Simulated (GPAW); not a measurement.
The system is BeSe.

```xyz
2
Lattice="0.0000 2.5350 2.5350 2.5350 0.0000 2.5350 2.5350 2.5350 0.0000" Properties=species:S:1:pos:R:3 pbc="T T T"
Se    3.8025    3.8025    3.8025
Be    0.0000    0.0000    0.0000
```

Base run:

- Program: GPAW 26.7.0
- Functional: LDA
- Potentials or basis: the program's PAW data sets (release 1.2.1) made for this functional
- Cutoff: 800 eV
- Basis: pw
- k mesh: 9 × 9 × 9
- Occupations: fermi-dirac, width 0.05 eV
- Spin: no spin polarisation

Its results: band gap on the k mesh 2.47 eV, indirect (least direct gap 4.49 eV); pressure 1.1 GPa.

Task: The run is repeated on the same cell with these changes: functional from LDA to PBE; potentials or basis from the program's PAW data sets (release 1.2.1) made for this functional to GPAW PAW data sets (gpaw-data 1.2.1). What comes out?

Result: Band gap on the k mesh 2.61 eV, indirect (least direct gap 4.70 eV); pressure 5.9 GPa.

Caveats: the mesh misses the band edges, which the band path finds closer together.

Wall times with 2 atoms in the input: PBE band structure, 24 s; LDA band structure, 25 s. They ran on one thread of Arm Neoverse V2. Each time covers all that its run computed. The hosts were shared, so the times are rough.
